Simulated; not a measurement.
# TlF, space group I4/mmm: a calculation of the elastic constants

Program: an electronic-structure code, Python API.

The cells in order, each with its output:

```python
from dataclasses import replace
import warnings

import dft as az
import numpy as np
```

```python
warnings.simplefilter("ignore", az.DeckWarning)
```

```python
cell = (
    az.Lattice.from_parameters(3.804, 3.804, 6.12, alpha=90, beta=90, gamma=90)
    .space_group(139, hermann_mauguin="I4/mmm")
    .atom("Tl", (0.0, 0.0, 0.0))
    .atom("F", (0.5, 0.5, 0.0))
    .primitive()
)

job = (
    cell.calculation()
    .basis(450)
    .pseudopotentials("paw")
    .occupations("fixed")
    .functional(az.Functional.PBE)
    .kpoints(8, 8, 8)
)
# first bring the cell to zero stress
rest = job.relax(cell=True).run(threads=1).lattice
relaxed = az.Crystal(lattice=az.Lattice.of(rest.cell_ang))
for site in rest.sites:
    relaxed = relaxed.atom(site.symbol, site.position_frac)
job = replace(job, crystal=relaxed)
print("relaxed volume {:.3f} A^3".format(abs(np.linalg.det(rest.cell_ang))))
outcome = job.elastic(az.ElasticMode.RELAXED_ION).run(threads=1)
elastic = outcome.elastic
```

    relaxed volume 46.016 A^3

```python
C = np.asarray(elastic.c_gpa)
for i in range(6):
    for j in range(i, 6):
        if abs(C[i, j]) > 0.05:
            print(f"C{i + 1}{j + 1} = {C[i, j]:.1f} GPa")
print("smallest eigenvalue of C:", round(elastic.stability.min_eigenvalue_gpa, 1), "GPa; stable:", elastic.stability.stable)
# averaged moduli need a positive definite tensor
if elastic.stability.min_eigenvalue_gpa > 0:
    for name, value in elastic.moduli.to_plain().items():
        print(f"{name:14s} {value:9.3f}")
```

    C11 = 41.8 GPa
    C12 = 28.0 GPa
    C13 = 20.7 GPa
    C22 = 41.8 GPa
    C23 = 20.7 GPa
    C33 = 48.9 GPa
    C44 = 6.9 GPa
    C55 = 6.9 GPa
    C66 = 14.2 GPa
    smallest eigenvalue of C: 6.9 GPa; stable: True
    k_voigt_gpa       30.133
    k_reuss_gpa       30.133
    k_hill_gpa        30.133
    g_voigt_gpa        9.806
    g_reuss_gpa        8.681
    g_hill_gpa         9.243
    youngs_gpa        25.158
    poisson            0.361

A positive definite tensor excludes instabilities under uniform strain alone; phonons elsewhere in the zone can still be imaginary. The cell relaxed to the group Fm-3m; tensors and edges are in the axes of the typed cell. Spin-orbit coupling, which matters for elements this heavy, is left out. The structure is a deposited one; some such entries were measured under pressure or heat, so a shift against it needn't be the functional's error alone. The constants belong to the cell that was strained; where it wasn't relaxed first it may be under stress. Finished in 57 s on 1 thread of Intel(R) Xeon(R) Platinum 8375C CPU @ 2.90GHz (Ice Lake), with other jobs on the host, peak memory 0.51 GiB.

(A comment or docstring line of the script was reworded after the run, the code is as it ran; lines on the test bed's own set-up are left out of the output.)
